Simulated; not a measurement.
ZnHgTe2:

```
CELL_PARAMETERS angstrom
4.47306 0.00000 0.00000
0.00000 4.47306 0.00000
0.00000 0.00000 6.38006
ATOMIC_POSITIONS crystal
Hg 0.99932 0.00164 0.99508
Te 0.50263 0.00602 0.73855
Te 0.99221 0.51524 0.27408
Zn 0.50333 0.50665 0.49162
```

The cell comes from a database or a generator and needn't be the stable form of this composition.

The cell isn't the ideal one: atoms moved at random, drawn with an rms of 0.05 Å.

Below is the output of the program for this cell. Logs are shortened: lines on timing, memory, paths and dates and some standing lists are left out, and cuts for length are marked.

```text
Warning: RAYON_NUM_THREADS=2 ignored (pool sized by the plan → 2); use --threads N
Engine: dft, aarch64-unknown-linux-gnu
Pseudopotentials: kind: paw
Pseudopotential: Hg, paw, valence charge 20, recommended cutoff 420 eV (normal), Hg.paw
Pseudopotential: Te, paw, valence charge 16, recommended cutoff 420 eV (normal), Te.paw
Pseudopotential: Zn, paw, valence charge 12, recommended cutoff 420 eV (normal), Zn.paw
Functional definition: PBE
  parameter kappa = 0.804
  parameter beta = 0.06672455060314922
  exchange = pbe_x(kappa = kappa, mu = beta*pi^2/3)
  correlation = pbe_c(beta = beta)
Crystal: 4 atoms, lattice volume = 127.654 Å³
Basis set: ecut = 420 eV, 2485 PW (Γ), exchange–correlation on 60×60×90 points (8 copies of the dense FFT grid, shifted against one another)
Bands: 39, of which v1, the nominal top of the filled ones, is band 32 counted from 1 (31 counted from 0)
Symmetry: 1 space group operations
Space group: P1 (ITA 1), of the structure as read, at distance tolerance 5.0e-5 Å
k-points: 76 of 144 (time reversal used)
Non-local potential: Hg, projectors of the file, l = 0: 3, l = 1: 2, l = 2: 2, l = 3: 1
Non-local potential: Te, projectors of the file, l = 0: 2, l = 1: 2, l = 2: 2, l = 3: 2
Non-local potential: Zn, projectors of the file, l = 0: 2, l = 1: 2, l = 2: 3, l = 3: 1
PAW form: soft (Blöchl's): semilocal exchange-correlation on the pseudo side does not see the compensation charge
PAW one-centre angular grid: Hg, 590 points (default); XC on 64 Gauss nodes
PAW one-centre angular grid: Te, 590 points (default); XC on 64 Gauss nodes
PAW one-centre angular grid: Zn, 590 points (default); XC on 64 Gauss nodes
[... 12 lines left out ...]
SCF 1 converged in 8 iterations: F = -31093.548345 eV  dr2 = 1.11e-8
  greatest PAW one-centre occupation: 1.000 electrons in one spin orbital (limit 2), on the Hg atom at site 0 (counted from 0), in its partial waves of l = 0
SCF converged after 8 iterations
Free energy (F): -31093.548345 eV
Harris-Foulkes:  -31093.548345 eV  (|F-HF|=3.94e-9)
Internal energy: -31093.546941 eV  (E = F + TS)
E sigma→0 (E₀):  -31093.547643 eV
Entropy (-TS):   -0.001403 eV (-0.351 meV/atom)
Fermi energy:    7.674174 eV
--- Per-component energies (eV) ---
  E_band       = -1062.858181
  E_kinetic    = 1095.156699
  E_local      = -8241.966442  (includes V_loc(G=0)·N_el)
  E_nonlocal   = 65.833824
  E_hartree    = 4069.079436
  E_xc         = -605.488198
  E_vxc        = -521.594866  (∫ρ·V_xc dr)
  E_paw        = -21097.309636  (= ΣΔE_a)
  E_vpaw       = -1598.445725  (= ΣTr[D̂ρ^β])
  E_aug_tail   = 0.000180  (compensation charges beyond the density's cutoff)
  E_ewald      = -6378.852806
  E_smearing   = -0.001403  (= −TS)
  E_closure    = 0.000000  (closes the sum)
  Σ components = -31093.548345   (vs F -31093.548345, Δ=0.00e0)
--- Forces (eV/Å), atoms counted from 1 ---
  atom   1  Hg     0.08240330     0.17392862     0.25617775
  atom   2  Te    -0.13745279     0.07099450    -0.55488460
  atom   3  Te     0.32023413    -0.24363030    -0.13188600
  atom   4  Zn    -0.26517765    -0.00128433     0.43056762
  max |Σ_I F_I| component: 2.52e-5 eV/Å
--- Stress (GPa, compression-positive) ---
        2.659750       0.008101      -0.216479
        0.008101       0.545091      -0.304057
       -0.216479      -0.304057       1.553134
  P = ⅓ Tr σ = 1.5860 GPa (15.860 kbar)
--- Band table (eV; the first three rows and the last of 76) ---
  k-point 0: bands = ["-107.1064", "-55.5737", "-55.5689", "-55.5506", "-28.8827", "-28.8784", "-28.8759", "-28.8727", "-28.8597", "-28.8568", "-28.8524", "-28.8506", "-28.8443", "-28.8385", "-4.1666", "-3.2524", "0.4829", "0.5267", "0.5799", "0.6442", "0.6927", "0.7851", "0.7867", "0.8741", "1.0271", "1.1656", "2.4373", "5.3411", "5.4367", "7.3932", "7.5124", "7.6123", "7.6889", "9.6392", "10.2390", "11.8819", "11.9422", "12.0249", "14.4118"]
  k-point 1: bands = ["-107.1064", "-55.5737", "-55.5689", "-55.5506", "-28.8827", "-28.8784", "-28.8759", "-28.8727", "-28.8597", "-28.8568", "-28.8524", "-28.8506", "-28.8443", "-28.8385", "-4.0540", "-3.4011", "0.5063", "0.5320", "0.6017", "0.6360", "0.6586", "0.7496", "0.7864", "0.8544", "0.9755", "1.0266", "3.0497", "5.5540", "5.6660", "5.9467", "7.1121", "7.1973", "9.0889", "9.6918", "10.4857", "11.3581", "12.5225", "12.6421", "15.0297"]
  k-point 2: bands = ["-107.1064", "-55.5737", "-55.5689", "-55.5506", "-28.8827", "-28.8784", "-28.8759", "-28.8727", "-28.8597", "-28.8568", "-28.8524", "-28.8506", "-28.8443", "-28.8385", "-3.8227", "-3.6682", "0.5470", "0.5539", "0.5914", "0.6070", "0.6561", "0.6892", "0.7870", "0.8065", "0.9024", "1.0260", "3.9653", "4.7930", "5.9451", "6.1375", "6.5614", "6.5710", "9.7591", "9.9141", "10.7285", "10.9962", "13.7790", "13.9086", "14.0575"]
  k-point 75: bands = ["-107.1064", "-55.5738", "-55.5689", "-55.5506", "-28.8832", "-28.8776", "-28.8754", "-28.8730", "-28.8592", "-28.8563", "-28.8526", "-28.8509", "-28.8446", "-28.8375", "-3.2643", "-3.2635", "0.6325", "0.6681", "0.6916", "0.6994", "0.7712", "0.8502", "0.8795", "0.9042", "1.2820", "1.3192", "2.5020", "2.5611", "4.8203", "5.0500", "5.1004", "5.1586", "10.8841", "11.5606", "12.1967", "12.3434", "13.0334", "13.0625", "13.6425"]
```

**Question.** Write the input and the command behind it.

**Answer.** Single point with PBE, no spin polarisation. The files as run (others can give the same):

input.yaml
```yaml
crystal:
  lattice:
    - [4.47306479, 0.0, 0.0]
    - [0.0, 4.47306479, 0.0]
    - [0.0, 0.0, 6.38005971]
  atoms:
    - { symbol: Hg, position: [-0.000679, 0.001637, -0.00492] }
    - { symbol: Te, position: [0.502629, 0.006018, 0.738546] }
    - { symbol: Te, position: [-0.007789, 0.515236, 0.274076] }
    - { symbol: Zn, position: [0.503326, 0.506654, 0.491622] }
hamiltonian:
  xc: pbe
  pseudopotentials: { kind: paw }
kpoints:
  mp_grid: { grid: [6, 6, 4] }
scf:
  occupations: { method: fermi_dirac, width: 0.05 }
output:
  forces: true
  stress: true
  eigenvalues: true
```

Potentials or basis: built-in PAW.
The run is started by
```bash
$ dft run input.yaml --threads 2 --pin off --max-ram 5120MiB --backend cpu --events-out ev --progress --plain --runs-dir out
```

Caveat: spin-orbit coupling is left out, which moves the levels of the heavy elements.

Time and hardware: the PBE single point behind this (4 atoms in its input) took 18 s of wall time on 2 threads of Arm Neoverse V1, with a peak memory of 0.55 GiB. The host was shared, and the program was a development build.
